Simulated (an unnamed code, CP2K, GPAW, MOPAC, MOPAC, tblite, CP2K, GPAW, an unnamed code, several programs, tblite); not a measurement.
# AlP from cheap methods to r2SCAN

Aim: run AlP through methods of unlike cost and see what each gets.

The COD entry's cell or inner coordinates are ideal or old and differ from later refinements, so a difference from it is no clean test against experiment.

Method: no spin polarisation, static lattice; gaps from single points on the cell relaxed beforehand with r²SCAN, in MOPAC, tblite, CP2K, GPAW, the unnamed code (versions at each run).

**The experiment to reproduce.**

A printed reference work, data compilation reports, for a bulk crystal of AlP at 4.2 K: band gap 2.505 eV (indirect).

The runs below are set against these values where they give the same quantity.

### Step 1. Starting point

It takes space group F-43m (No. 216, cubic). The conventional cell has a = 5.479 Å, b = 5.479 Å, c = 5.479 Å, α = 90.00°, β = 90.00°, γ = 90.00°. Al (site symmetry -43m) has 4 P at 2.37 Å as nearest neighbours. Around P (site symmetry -43m) lie 4 Al at 2.37 Å.

As a file:

```
CELL_PARAMETERS angstrom
0.00000 2.73926 2.73926
2.73926 0.00000 2.73926
2.73926 2.73926 0.00000
ATOMIC_POSITIONS crystal
Al 0.00000 0.00000 0.00000
P 0.25000 0.25000 0.25000
```

### Step 2. PM7 (semi-empirical, MOPAC 23.2.5)

The gap of PM6 and PM7 is a difference of Hartree-Fock-like orbital energies, with no screening; it often comes out too large, and it hangs on the parameters.

run.mop reads:

```
PM7 1SCF GRADIENTS AUX(PRECISION=6) THREADS=1
crystal as a cluster of 2x2x2 conventional cells

Al 8.217782 1 0.000000 1 -8.217782 1
P 9.587413 1 1.369630 1 -6.848152 1
Al 2.739261 1 0.000000 1 -8.217782 1
P 4.108891 1 1.369630 1 -6.848152 1
Al 5.478522 1 2.739261 1 -8.217782 1
P 6.848152 1 4.108891 1 -6.848152 1
Al 8.217782 1 5.478522 1 -8.217782 1
P 9.587413 1 6.848152 1 -6.848152 1
Al 5.478522 1 0.000000 1 -5.478522 1
P 6.848152 1 1.369630 1 -4.108891 1
Al 8.217782 1 2.739261 1 -5.478522 1
P 9.587413 1 4.108891 1 -4.108891 1
Al 8.217782 1 0.000000 1 -2.739261 1
P 9.587413 1 1.369630 1 -1.369630 1
Al 0.000000 1 2.739261 1 -8.217782 1
P 1.369630 1 4.108891 1 -6.848152 1
Al 2.739261 1 5.478522 1 -8.217782 1
P 4.108891 1 6.848152 1 -6.848152 1
Al 5.478522 1 8.217782 1 -8.217782 1
P 6.848152 1 9.587413 1 -6.848152 1
Al 0.000000 1 0.000000 1 -5.478522 1
P 1.369630 1 1.369630 1 -4.108891 1
Al 2.739261 1 2.739261 1 -5.478522 1
P 4.108891 1 4.108891 1 -4.108891 1
Al 5.478522 1 5.478522 1 -5.478522 1
P 6.848152 1 6.848152 1 -4.108891 1
Al 8.217782 1 8.217782 1 -5.478522 1
P 9.587413 1 9.587413 1 -4.108891 1
Al 2.739261 1 0.000000 1 -2.739261 1
P 4.108891 1 1.369630 1 -1.369630 1
Al 5.478522 1 2.739261 1 -2.739261 1
P 6.848152 1 4.108891 1 -1.369630 1
Al 8.217782 1 5.478522 1 -2.739261 1
P 9.587413 1 6.848152 1 -1.369630 1
Al 5.478522 1 0.000000 1 0.000000 1
P 6.848152 1 1.369630 1 -9.587413 1
Al 8.217782 1 2.739261 1 0.000000 1
P 9.587413 1 4.108891 1 -9.587413 1
Al 0.000000 1 8.217782 1 -8.217782 1
P 1.369630 1 9.587413 1 -6.848152 1
Al 0.000000 1 5.478522 1 -5.478522 1
P 1.369630 1 6.848152 1 -4.108891 1
Al 2.739261 1 8.217782 1 -5.478522 1
P 4.108891 1 9.587413 1 -4.108891 1
Al 0.000000 1 2.739261 1 -2.739261 1
P 1.369630 1 4.108891 1 -1.369630 1
Al 2.739261 1 5.478522 1 -2.739261 1
P 4.108891 1 6.848152 1 -1.369630 1
Al 5.478522 1 8.217782 1 -2.739261 1
P 6.848152 1 9.587413 1 -1.369630 1
Al 0.000000 1 0.000000 1 0.000000 1
P 1.369630 1 1.369630 1 -9.587413 1
Al 2.739261 1 2.739261 1 0.000000 1
P 4.108891 1 4.108891 1 -9.587413 1
Al 5.478522 1 5.478522 1 0.000000 1
P 6.848152 1 6.848152 1 -9.587413 1
Al 8.217782 1 8.217782 1 0.000000 1
P 9.587413 1 9.587413 1 -9.587413 1
Al 0.000000 1 8.217782 1 -2.739261 1
P 1.369630 1 9.587413 1 -1.369630 1
Al 0.000000 1 5.478522 1 0.000000 1
P 1.369630 1 6.848152 1 -9.587413 1
Al 2.739261 1 8.217782 1 0.000000 1
P 4.108891 1 9.587413 1 -9.587413 1
Tv 10.957043 1 0.000000 1 0.000000 1
Tv 0.000000 1 0.000000 1 -10.957043 1
Tv 0.000000 1 10.957043 1 0.000000 1
```

The run is started by

```bash
$ mopac run.mop
```

Log (excerpt; [...] marks lines left out):

```text
[...]
           Empirical Formula: Al32 P32  =    64 atoms
[...]
     SCF FIELD WAS ACHIEVED
[...]
                                                       MOPAC v23.2.5 Linux
          FINAL HEAT OF FORMATION =      -1785.26180 KCAL/MOL =   -7469.53538 KJ/MOL
          H.o.F. per unit cell    =        -55.78943 KCAL, for 32 unit cells, unit cell = Al1 P1
          GRADIENT NORM           =        300.10443          =       37.51305 PER ATOM
          IONIZATION POTENTIAL    =         16.485325 EV
          HOMO LUMO ENERGIES (EV) =        -16.485-14.305
          NO. OF FILLED LEVELS    =        128
          MOLECULAR WEIGHT        =       1854.5696         POINT GROUP:  C3v
          VOLUME OF UNIT CELL     =       1315.467 CUBIC ANGSTROMS
          DENSITY                 =          2.341 GRAMS/CC
                              A   =         10.957 ANGSTROMS
                              B   =         10.957 ANGSTROMS
                              C   =         10.957 ANGSTROMS
[...]
                             CARTESIAN COORDINATES
   1   Al        8.217782000     0.000000000    -8.217782000
   2    P        9.587413000     1.369630000    -6.848152000
   3   Al        2.739261000     0.000000000    -8.217782000
   4    P        4.108891000     1.369630000    -6.848152000
   5   Al        5.478522000     2.739261000    -8.217782000
   6    P        6.848152000     4.108891000    -6.848152000
   7   Al        8.217782000     5.478522000    -8.217782000
   8    P        9.587413000     6.848152000    -6.848152000
   9   Al        5.478522000     0.000000000    -5.478522000
  10    P        6.848152000     1.369630000    -4.108891000
  11   Al        8.217782000     2.739261000    -5.478522000
  12    P        9.587413000     4.108891000    -4.108891000
  13   Al        8.217782000     0.000000000    -2.739261000
[...]
              NET ATOMIC CHARGES AND DIPOLE CONTRIBUTIONS
  ATOM NO.   TYPE          CHARGE      No. of ELECS.   s-Pop       p-Pop       d-Pop
    1         Al           0.587072        2.4129     0.24901     1.35310     0.81082
    2          P          -0.587076        5.5871     1.52886     3.97422     0.08400
    3         Al           0.587080        2.4129     0.24901     1.35309     0.81081
    4          P          -0.587074        5.5871     1.52886     3.97422     0.08400
    5         Al           0.587071        2.4129     0.24901     1.35310     0.81081
    6          P          -0.586863        5.5869     1.52885     3.97401     0.08400
    7         Al           0.587062        2.4129     0.24901     1.35311     0.81082
    8          P          -0.586865        5.5869     1.52885     3.97401     0.08400
    9         Al           0.587070        2.4129     0.24901     1.35310     0.81082
   10          P          -0.587074        5.5871     1.52886     3.97422     0.08400
   11         Al           0.587071        2.4129     0.24901     1.35310     0.81081
   12          P          -0.587074        5.5871     1.52886     3.97422     0.08400
[...]
 * JOB ENDED NORMALLY *
[...]
```

Gap 2.18 eV. The 64 atoms of the cluster fold only a few k-points onto the zone centre, so gap and energy may not be converged in the cluster's size.

Further single points at scaled volumes (the reference cell, shape and fractional coordinates held; logs not shown):

```tsv
volume (Å³/atom)	energy (meV/atom, from the lowest)
18.09	234.2
19.32	51.5
20.55	0.0
21.79	32.3
23.02	120.9
```

A third-order Birch-Murnaghan fit gives V₀ = 20.61 Å³ an atom and B₀ = 179 GPa, with shape and fractional coordinates held.

### Step 3. PBE/DZVP (small basis, CP2K 2026.2)

A small atomic basis brings errors of its own in gap and pressure, and the grid adds noise to the pressure.

run.inp reads:

```
&GLOBAL
 PROJECT run
 RUN_TYPE ENERGY_FORCE
 PRINT_LEVEL LOW
&END GLOBAL
&FORCE_EVAL
 METHOD QS
 STRESS_TENSOR ANALYTICAL
 &DFT
  BASIS_SET_FILE_NAME BASIS_MOLOPT
  POTENTIAL_FILE_NAME GTH_POTENTIALS
  &QS
   EXTRAPOLATION USE_GUESS
  &END QS
  &MGRID
   CUTOFF 350
   REL_CUTOFF 50
  &END MGRID
  &XC
   &XC_FUNCTIONAL PBE
   &END XC_FUNCTIONAL
  &END XC
  &KPOINTS
   SCHEME MONKHORST-PACK 5 5 5
   SYMMETRY F
   FULL_GRID F
  &END KPOINTS
  &SCF
   ADDED_MOS 8
   EPS_SCF 1e-6
   MAX_SCF 80
   &DIAGONALIZATION
   &END DIAGONALIZATION
   &MIXING
    METHOD BROYDEN_MIXING
    ALPHA 0.3
   &END MIXING
   &SMEAR
    METHOD FERMI_DIRAC
    ELECTRONIC_TEMPERATURE [K] 232
   &END SMEAR
   &PRINT
    &ITERATION_INFO
    &END ITERATION_INFO
   &END PRINT
  &END SCF
  &PRINT
   &BAND_STRUCTURE
    FILE_NAME bands.bs
    ADDED_MOS 6
    &KPOINT_SET
     UNITS B_VECTOR
     SPECIAL_POINT 0.00000000 0.00000000 0.00000000
     NPOINTS 0
    &END KPOINT_SET
    &KPOINT_SET
     UNITS B_VECTOR
     SPECIAL_POINT -0.50000000 -0.50000000 0.00000000
     NPOINTS 0
    &END KPOINT_SET
    &KPOINT_SET
     UNITS B_VECTOR
     SPECIAL_POINT -0.37500000 -0.37500000 0.25000000
     NPOINTS 0
    &END KPOINT_SET
    &KPOINT_SET
     UNITS B_VECTOR
     SPECIAL_POINT -0.37500000 0.00000000 0.37500000
     NPOINTS 0
    &END KPOINT_SET
    &KPOINT_SET
     UNITS B_VECTOR
     SPECIAL_POINT 0.00000000 0.00000000 0.50000000
     NPOINTS 0
    &END KPOINT_SET
    &KPOINT_SET
     UNITS B_VECTOR
     SPECIAL_POINT -0.50000000 -0.25000000 0.25000000
     NPOINTS 0
    &END KPOINT_SET
    &KPOINT_SET
     UNITS B_VECTOR
     SPECIAL_POINT 0.00000000 0.50000000 0.50000000
     NPOINTS 0
    &END KPOINT_SET
    &KPOINT_SET
     UNITS B_VECTOR
     SPECIAL_POINT 0.25000000 0.00000000 0.00000000
     NPOINTS 0
    &END KPOINT_SET
    &KPOINT_SET
     UNITS B_VECTOR
     SPECIAL_POINT 0.00000000 0.25000000 0.00000000
     NPOINTS 0
    &END KPOINT_SET
    &KPOINT_SET
     UNITS B_VECTOR
     SPECIAL_POINT 0.00000000 0.00000000 0.25000000
     NPOINTS 0
    &END KPOINT_SET
    &KPOINT_SET
     UNITS B_VECTOR
     SPECIAL_POINT 0.25000000 0.25000000 0.00000000
     NPOINTS 0
    &END KPOINT_SET
    &KPOINT_SET
     UNITS B_VECTOR
     SPECIAL_POINT 0.25000000 0.00000000 0.25000000
     NPOINTS 0
    &END KPOINT_SET
    &KPOINT_SET
     UNITS B_VECTOR
     SPECIAL_POINT 0.00000000 0.25000000 0.25000000
     NPOINTS 0
    &END KPOINT_SET
    &KPOINT_SET
     UNITS B_VECTOR
     SPECIAL_POINT 0.25000000 0.25000000 0.25000000
     NPOINTS 0
    &END KPOINT_SET
   &END BAND_STRUCTURE
  &END PRINT
 &END DFT
 &SUBSYS
  &CELL
   A 3.87389977 0.00000000 0.00000000
   B 1.93694988 3.35489561 0.00000000
   C 1.93694988 1.11829854 3.16302591
  &END CELL
  &COORD
   SCALED
   Al -0.00000000 0.00000000 0.00000000
   P 0.25000000 0.25000000 0.25000000
  &END COORD
  &KIND Al
   BASIS_SET DZVP-MOLOPT-SR-GTH
   POTENTIAL GTH-PBE
  &END KIND
  &KIND P
   BASIS_SET DZVP-MOLOPT-SR-GTH
   POTENTIAL GTH-PBE
  &END KIND
 &END SUBSYS
 &PRINT
  &STRESS_TENSOR
  &END STRESS_TENSOR
  &FORCES
  &END FORCES
 &END PRINT
&END FORCE_EVAL
```

The run is started by

```bash
$ cp2k.psmp -i run.inp
```

Log (excerpt; [...] marks lines left out):

```text
[...]
 CP2K| version string:                                       CP2K version 2026.2
[...]
                             - Atoms:                                          2
[...]
                             - Spherical basis functions:                     26
[...]
 Number of electrons:                                                          8
[...]
     1 NoMix/Diag. 0.30E+00     1.31550918        -8.7907981172 -8.79E+00
[...]
     9 Broy./Diag. 0.30E+00     0.00000020        -8.7082010417 -2.82E-05
  *** SCF run converged in     9 steps ***
[...]
  Overlap energy of the core charge distribution:               0.00000000000791
  Self energy of the core charge distribution:                -22.04275582233095
  Core Hamiltonian energy:                                      4.75204883933218
  Hartree energy:                                              11.08548973314146
  Exchange-correlation energy:                                 -2.50298379184817
  Electronic entropic energy:                                  -0.00000000000000
  Fermi energy:                                                 0.18763027340100
  Total energy:                                                -8.70820104169757
  Total energy (extrapolated to T->0):                         -8.70820104169757
[...]
 ENERGY| Total FORCE_EVAL ( QS ) energy [hartree]             -8.708202907270159
 FORCES| Atomic forces [hartree/bohr]
 FORCES|   Atom     x               y               z               |f|
 FORCES|      1 -2.69059243E-10 -1.19919443E-08  8.29049824E-08   8.37682233E-08
 FORCES|      2  2.39322470E-10  1.19749072E-08 -8.29167810E-08   8.37773732E-08
 FORCES| Sum    -2.97367730E-11 -1.70371382E-11 -1.17986396E-11
 FORCES| Total atomic force                                       3.62456569E-11
 STRESS| Analytical stress tensor [bar]
 STRESS|                        x                   y                   z
 STRESS|      x        1.51771549609E+04   4.05910940041E-03   2.87021614860E-03
 STRESS|      y        4.05910940041E-03   1.51780565186E+04  -1.32377898245E-01
 STRESS|      z        2.87021614860E-03  -1.32377898245E-01   1.51773460208E+04
 STRESS| 1/3 Trace                                             1.51775191668E+04
 STRESS| Determinant                                           3.49624911549E+12
[...]
```

Gap 1.63 eV; pressure 1.5 GPa.

Further single points at scaled volumes (the reference cell, shape and fractional coordinates held; logs not shown):

```tsv
volume (Å³/atom)	energy (meV/atom, from the lowest)
18.09	124.4
19.32	34.4
20.55	0.0
21.79	6.9
23.02	44.2
```

A third-order Birch-Murnaghan fit gives V₀ = 20.92 Å³ an atom and B₀ = 82 GPa, with shape and fractional coordinates held.

### Step 4. PBE/single-zeta (small basis, GPAW 26.7.0)

run.py reads:

```python
import json
from ase import Atoms
from gpaw import GPAW, PW, FermiDirac

atoms = Atoms(['Al', 'P'],
              cell=[[0.0, 2.739261, 2.739261], [2.739261, 0.0, 2.739261], [2.739261, 2.739261, 0.0]],
              scaled_positions=[[-0.0, 0.0, 0.0], [0.25, 0.25, 0.25]],
              pbc=True)
calc = GPAW(mode='lcao', basis='sz(dzp)', h=0.2, xc='PBE', kpts={'size': (6, 6, 6), 'gamma': True},
            occupations=FermiDirac(0.02), maxiter=100, legacy_gpaw=True, txt='gpaw.txt')
atoms.calc = calc
res = {'energy': atoms.get_potential_energy(force_consistent=True)}
res['electrons'] = calc.get_number_of_electrons()
res['k'] = calc.get_ibz_k_points().tolist()
res['levels'] = [calc.get_eigenvalues(kpt=i).tolist() for i in range(len(res['k']))]
points = [[0.0, 0.0, 0.0], [-0.5, -0.5, 0.0], [-0.375, -0.375, 0.25], [-0.375, 0.0, 0.375], [0.0, 0.0, 0.5], [-0.5, -0.25, 0.25], [0.0, 0.5, 0.5]]
bands = calc.fixed_density(kpts=points, symmetry='off', txt='bands.txt')
res['points'] = [bands.get_eigenvalues(kpt=i).tolist() for i in range(len(points))]
json.dump(res, open('results.json', 'w'))
print('free energy (eV):', round(res['energy'], 5))
```

The run is started by

```bash
$ python run.py
```

Log (excerpt; [...] marks lines left out):

```text
[...]
    cutoffs:
[...]
  Total Charge: 0.000000
[...]
Number of atoms: 2
[...]
Number of bands in calculation: 8
Number of valence electrons: 8
[...]
iter:   1    -9.290361        c
[...]
iter:   8    -9.102988c       c -5.15c
Converged after 8 iterations.
Dipole moment: (-3.793823, -3.793823, -3.793823) |e|*Ang
Energy contributions relative to reference atoms: (reference = -15906.336924)
Kinetic:        +15.047885
Potential:      -13.033074
External:        +0.000000
XC:             -11.164204
Entropy (-ST):   -0.000000
Local:           +0.046406
SIC:             +0.000000
--------------------------
Free energy:     -9.102988
Extrapolated:    -9.102988
[...]
 Kpt  Band  Eigenvalues  Occupancy
  0     2      4.38278    2.00000
  0     3      4.38278    2.00000
  0     4      7.28278    0.00000
  0     5      9.48763    0.00000
  1     2      3.48924    2.00000
  1     3      3.48967    2.00000
  1     4      8.53167    0.00000
  1     5      9.05166    0.00000
Fermi level: 5.53006
Gap: 2.896 eV
Transition (v -> c):
  (s=0, k=0, n=3, [0.00, 0.00, 0.00]) -> (s=0, k=12, n=4, [0.50, 0.50, 0.00])
Direct/indirect transitions are different
Direct gap: 2.900 eV
Transition at: (s=0, k=0, n=3, [0.00, 0.00, 0.00])
free energy (eV): -9.10299
```

Wall time 4.5 s (1 thread of Arm Neoverse V2, shared host); peak memory 0.13 GiB.

Gap 2.90 eV.

### Step 5. PBE/SZV (small basis, CP2K 2026.2)

run.inp reads:

```
&GLOBAL
 PROJECT run
 RUN_TYPE ENERGY_FORCE
 PRINT_LEVEL LOW
&END GLOBAL
&FORCE_EVAL
 METHOD QS
 STRESS_TENSOR ANALYTICAL
 &DFT
  BASIS_SET_FILE_NAME BASIS_MOLOPT
  POTENTIAL_FILE_NAME GTH_POTENTIALS
  &QS
   EXTRAPOLATION USE_GUESS
  &END QS
  &MGRID
   CUTOFF 350
   REL_CUTOFF 50
  &END MGRID
  &XC
   &XC_FUNCTIONAL PBE
   &END XC_FUNCTIONAL
  &END XC
  &KPOINTS
   SCHEME MONKHORST-PACK 5 5 5
   SYMMETRY F
   FULL_GRID F
  &END KPOINTS
  &SCF
   ADDED_MOS 8
   EPS_SCF 1e-6
   MAX_SCF 80
   &DIAGONALIZATION
   &END DIAGONALIZATION
   &MIXING
    METHOD BROYDEN_MIXING
    ALPHA 0.3
   &END MIXING
   &SMEAR
    METHOD FERMI_DIRAC
    ELECTRONIC_TEMPERATURE [K] 232
   &END SMEAR
   &PRINT
    &ITERATION_INFO
    &END ITERATION_INFO
   &END PRINT
  &END SCF
  &PRINT
   &BAND_STRUCTURE
    FILE_NAME bands.bs
    ADDED_MOS 6
    &KPOINT_SET
     UNITS B_VECTOR
     SPECIAL_POINT 0.00000000 0.00000000 0.00000000
     NPOINTS 0
    &END KPOINT_SET
    &KPOINT_SET
     UNITS B_VECTOR
     SPECIAL_POINT -0.50000000 -0.50000000 0.00000000
     NPOINTS 0
    &END KPOINT_SET
    &KPOINT_SET
     UNITS B_VECTOR
     SPECIAL_POINT -0.37500000 -0.37500000 0.25000000
     NPOINTS 0
    &END KPOINT_SET
    &KPOINT_SET
     UNITS B_VECTOR
     SPECIAL_POINT -0.37500000 0.00000000 0.37500000
     NPOINTS 0
    &END KPOINT_SET
    &KPOINT_SET
     UNITS B_VECTOR
     SPECIAL_POINT 0.00000000 0.00000000 0.50000000
     NPOINTS 0
    &END KPOINT_SET
    &KPOINT_SET
     UNITS B_VECTOR
     SPECIAL_POINT -0.50000000 -0.25000000 0.25000000
     NPOINTS 0
    &END KPOINT_SET
    &KPOINT_SET
     UNITS B_VECTOR
     SPECIAL_POINT 0.00000000 0.50000000 0.50000000
     NPOINTS 0
    &END KPOINT_SET
    &KPOINT_SET
     UNITS B_VECTOR
     SPECIAL_POINT 0.25000000 0.00000000 0.00000000
     NPOINTS 0
    &END KPOINT_SET
    &KPOINT_SET
     UNITS B_VECTOR
     SPECIAL_POINT 0.00000000 0.25000000 0.00000000
     NPOINTS 0
    &END KPOINT_SET
    &KPOINT_SET
     UNITS B_VECTOR
     SPECIAL_POINT 0.00000000 0.00000000 0.25000000
     NPOINTS 0
    &END KPOINT_SET
    &KPOINT_SET
     UNITS B_VECTOR
     SPECIAL_POINT 0.25000000 0.25000000 0.00000000
     NPOINTS 0
    &END KPOINT_SET
    &KPOINT_SET
     UNITS B_VECTOR
     SPECIAL_POINT 0.25000000 0.00000000 0.25000000
     NPOINTS 0
    &END KPOINT_SET
    &KPOINT_SET
     UNITS B_VECTOR
     SPECIAL_POINT 0.00000000 0.25000000 0.25000000
     NPOINTS 0
    &END KPOINT_SET
    &KPOINT_SET
     UNITS B_VECTOR
     SPECIAL_POINT 0.25000000 0.25000000 0.25000000
     NPOINTS 0
    &END KPOINT_SET
   &END BAND_STRUCTURE
  &END PRINT
 &END DFT
 &SUBSYS
  &CELL
   A 3.87389977 0.00000000 0.00000000
   B 1.93694988 3.35489561 0.00000000
   C 1.93694988 1.11829854 3.16302591
  &END CELL
  &COORD
   SCALED
   Al -0.00000000 0.00000000 0.00000000
   P 0.25000000 0.25000000 0.25000000
  &END COORD
  &KIND Al
   BASIS_SET SZV-MOLOPT-SR-GTH
   POTENTIAL GTH-PBE
  &END KIND
  &KIND P
   BASIS_SET SZV-MOLOPT-SR-GTH
   POTENTIAL GTH-PBE
  &END KIND
 &END SUBSYS
 &PRINT
  &STRESS_TENSOR
  &END STRESS_TENSOR
  &FORCES
  &END FORCES
 &END PRINT
&END FORCE_EVAL
```

The run is started by

```bash
$ cp2k.psmp -i run.inp
```

Log (excerpt; [...] marks lines left out):

```text
[...]
 CP2K| version string:                                       CP2K version 2026.2
[...]
                             - Atoms:                                          2
[...]
                             - Spherical basis functions:                      8
[...]
 Number of electrons:                                                          8
[...]
     1 NoMix/Diag. 0.30E+00     1.43186619        -8.6234713831 -8.62E+00
[...]
    10 Broy./Diag. 0.30E+00     0.00000002        -8.6634079231  7.92E-07
  *** SCF run converged in    10 steps ***
[...]
  Overlap energy of the core charge distribution:               0.00000000000791
  Self energy of the core charge distribution:                -22.04275582233095
  Core Hamiltonian energy:                                      4.92788733226820
  Hartree energy:                                              10.96194414782785
  Exchange-correlation energy:                                 -2.51048358090349
  Electronic entropic energy:                                  -0.00000000000000
  Fermi energy:                                                 0.27515644769772
  Total energy:                                                -8.66340792313048
  Total energy (extrapolated to T->0):                         -8.66340792313048
[...]
 ENERGY| Total FORCE_EVAL ( QS ) energy [hartree]             -8.663407697934808
 FORCES| Atomic forces [hartree/bohr]
 FORCES|   Atom     x               y               z               |f|
 FORCES|      1 -6.14033739E-10  1.37137749E-10  3.72076181E-10   7.30947932E-10
 FORCES|      2  2.63190908E-10 -3.39693370E-10 -5.15312184E-10   6.70975176E-10
 FORCES| Sum    -3.50842831E-10 -2.02555621E-10 -1.43236003E-10
 FORCES| Total atomic force                                       4.29692942E-10
 STRESS| Analytical stress tensor [bar]
 STRESS|                        x                   y                   z
 STRESS|      x        5.54348755239E+04   6.39267709249E-03   4.52030513785E-03
 STRESS|      y        6.39267709249E-03   5.54348723513E+04   9.03630978743E-04
 STRESS|      z        4.52030513785E-03   9.03630978743E-04   5.54348743323E+04
 STRESS| 1/3 Trace                                             5.54348740692E+04
 STRESS| Determinant                                           1.70352768469E+14
[...]
```

Gap 3.57 eV; pressure 5.5 GPa.

Further single points at scaled volumes (the reference cell, shape and fractional coordinates held; logs not shown):

```tsv
volume (Å³/atom)	energy (meV/atom, from the lowest)
18.09	221.6
19.32	89.9
20.55	21.3
21.79	0.0
23.02	14.2
```

A third-order Birch-Murnaghan fit gives V₀ = 21.85 Å³ an atom and B₀ = 80 GPa, with shape and fractional coordinates held.

(Part 1 of 2 ends here.)
